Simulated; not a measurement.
Geometry optimisation: input, command and trajectory.

```yaml
crystal:
  lattice:
    - [3.3306753303, -2.6807240122, 0.0]
    - [3.3306753303, 2.6807240122, 0.0]
    - [0.0, 0.0, 5.2475188829]
  atoms:
    - { symbol: H, position: [0.9603556492, 0.0396443508, 0.8074518431] }
    - { symbol: H, position: [0.0396443508, 0.9603556492, 0.3074518431] }
    - { symbol: Br, position: [0.7630333396, 0.2369666604, 0.0135481569] }
    - { symbol: Br, position: [0.2369666604, 0.7630333396, 0.5135481569] }
basis:
  ecutwfc: 420
kpoints:
  mp_grid: { grid: [6, 6, 4] }
hamiltonian:
  xc: pbesol
scf:
  occupations: { method: gaussian, width: 0.02 }
output:
  forces: true
  stress: true
  eigenvalues: true
relax:
  adjacent_minimum: "off"
  f_tol: 0.01
  max_steps: 30
  cell: { stress_tol: 0.1, fix: [volume] }
```

```bash
dft run input.yaml --threads 1 --pin off --max-ram 2560MiB --backend cpu --events-out ev --progress --plain --runs-dir out
```

Theory: DFT PBEsol, scalar-relativistic, plane waves, PAW.

The volume is held at 1.03 times that of the relaxed cell.

Of 7 frames 6 are shown, positions in Å and forces in eV/Å; the SCF threshold varies from step to step. Steps run on the plane waves of an earlier cell, with a Pulay correction in the pressure. The basis is chosen afresh for the last frame, the zero of the energies, and at times for earlier ones too; energy and pressure step there, also at an unchanged geometry.

```xyz
4
Lattice="3.3307 -2.6807 0.0000 3.3307 2.6807 0.0000 0.0000 0.0000 5.2475" Properties=species:S:1:pos:R:3:forces:R:3 pbc="T T T" step=1 free_energy_over_end_meV_per_atom=1.45 pressure_GPa=-0.72
H     3.3307   -2.4682    4.2371    0.0000    0.1553    0.1585
H     3.3307    2.4682    1.6134    0.0000   -0.1553    0.1585
Br    3.3307   -1.4102    0.0711    0.0000   -0.2448   -0.1586
Br    3.3307    1.4102    2.6949    0.0000    0.2448   -0.1586
4
Lattice="3.3384 -2.6815 0.0000 3.3384 2.6815 0.0000 0.0000 0.0000 5.2338" Properties=species:S:1:pos:R:3:forces:R:3 pbc="T T T" step=2 free_energy_over_end_meV_per_atom=0.78 pressure_GPa=0.20
H     3.3384   -2.5046    4.2266    0.0000   -0.0250   -0.0449
H     3.3384    2.5046    1.6097    0.0000    0.0250   -0.0449
Br    3.3384   -1.4609    0.0703    0.0000    0.1195    0.0449
Br    3.3384    1.4609    2.6872    0.0000   -0.1195    0.0449
4
Lattice="3.3415 -2.6817 0.0000 3.3415 2.6817 0.0000 0.0000 0.0000 5.2286" Properties=species:S:1:pos:R:3:forces:R:3 pbc="T T T" step=3 free_energy_over_end_meV_per_atom=0.15 pressure_GPa=-0.17
H     3.3415   -2.4820    4.2206    0.0000    0.0349    0.0326
H     3.3415    2.4820    1.6063    0.0000   -0.0349    0.0326
Br    3.3415   -1.4359    0.0721    0.0000   -0.0273   -0.0326
Br    3.3415    1.4359    2.6864    0.0000    0.0273   -0.0326
4
Lattice="3.3406 -2.6807 0.0000 3.3406 2.6807 0.0000 0.0000 0.0000 5.2320" Properties=species:S:1:pos:R:3:forces:R:3 pbc="T T T" step=4 free_energy_over_end_meV_per_atom=0.10 pressure_GPa=-0.15
H     3.3406   -2.4768    4.2248    0.0000    0.0243    0.0222
H     3.3406    2.4768    1.6088    0.0000   -0.0243    0.0222
Br    3.3406   -1.4320    0.0707    0.0000   -0.0199   -0.0222
Br    3.3406    1.4320    2.6867    0.0000    0.0199   -0.0222
4
Lattice="3.3558 -2.6754 0.0000 3.3558 2.6754 0.0000 0.0000 0.0000 5.2185" Properties=species:S:1:pos:R:3:forces:R:3 pbc="T T T" step=5 free_energy_over_end_meV_per_atom=0.02 pressure_GPa=-0.08
H     3.3558   -2.4649    4.2142    0.0000    0.0026    0.0031
H     3.3558    2.4649    1.6049    0.0000   -0.0026    0.0031
Br    3.3558   -1.4211    0.0702    0.0000    0.0006   -0.0031
Br    3.3558    1.4211    2.6794    0.0000   -0.0006   -0.0031
4
Lattice="3.3677 -2.6720 0.0000 3.3677 2.6720 0.0000 0.0000 0.0000 5.2067" Properties=species:S:1:pos:R:3:forces:R:3 pbc="T T T" step=7 free_energy_over_end_meV_per_atom=0.00 pressure_GPa=-0.06
H     3.3677   -2.4581    4.2044    0.0000   -0.0042   -0.0018
H     3.3677    2.4581    1.6011    0.0000    0.0042   -0.0018
Br    3.3677   -1.4138    0.0703    0.0000    0.0041    0.0018
Br    3.3677    1.4138    2.6736    0.0000   -0.0041    0.0018
```

The run took 39 s on 1 thread of Arm Neoverse V1, with other jobs on the host, peak memory 0.36 GiB.

The cell holds molecules, and where no dispersion correction was added their binding is poorly described.